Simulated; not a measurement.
# CdCl2 under changes of volume

One of the cells (24.903 Å³/atom); the others are scaled copies at fixed shape and fractional positions:

```
Cd Cl
1.0
     1.92500    1.11140    5.82000
    -1.92500    1.11140    5.82000
     0.00000   -2.22280    5.82000
Cd Cl
1 2
Direct
  0.00000 0.00000 0.00000
  0.75000 0.75000 0.75000
  0.25000 0.25000 0.25000
```

* Program: an electronic-structure code
* Functional: PBE
* Potentials or basis: built-in PAW
* Cutoff: 420 eV (not typed: the program's choice for these potentials)
* k mesh: 8 × 8 × 8
* Occupations: fermi-dirac, width 0.05 eV
* Spin: no spin polarisation

```csv
volume (Å³/atom),energy over the lowest point (meV/atom),pressure (GPa),gap on the mesh (eV),largest force (eV/Å)
23.409,33.53,5.2,3.65,0.321
23.907,19.52,3.8,3.57,0.173
24.405,?,?,?,?
24.903,3.25,1.5,3.42,0.089
25.401,0.18,0.5,3.34,0.204
25.899,0.00,-0.4,3.27,0.310
26.397,2.41,-1.2,3.20,0.407
```

What does the run at 24.405 Å³/atom give?

Energy over the lowest point 9.57 meV/atom; pressure 2.6 GPa; gap on the mesh 3.49 eV; largest force 0.036 eV/Å.

Worked out: A Birch-Murnaghan fit of order 3 (a polynomial in V^(-2/3)) to the other rows has its minimum at 25.68 Å³/atom with B0 = V·E''(V) = 45 GPa and B' = 4.8 at fixed shape and positions, which overstates the stiffness. It gives 9.57 meV/atom at 24.405 Å³/atom, against the run's 9.57, and -dE/dV = 2.6 GPa, against 2.6. A straight line through the other rows of the gap, of slope -3.75 eV per unit of ln V, gives 3.49 eV, against the run's 3.49.

Energies are extrapolated to zero smearing.

Caveats: the cell's inner coordinates are idealised or old, which leaves forces on the atoms.

A mesh can miss the band edges. Spin-orbit coupling on Cd is left out.

Run times: 7 timed runs behind this (PBE single point; inputs of 3 atoms) took 2.7 to 4.4 s of wall time each (median 3.8 s), on 2 threads of Intel Xeon at 2.7 GHz. Launch command: `dft run input.yaml --threads 2 --pin off --max-ram 5120MiB --backend cpu --events-out ev --progress --plain --runs-dir out`. The hosts were shared, and the program was a development build.
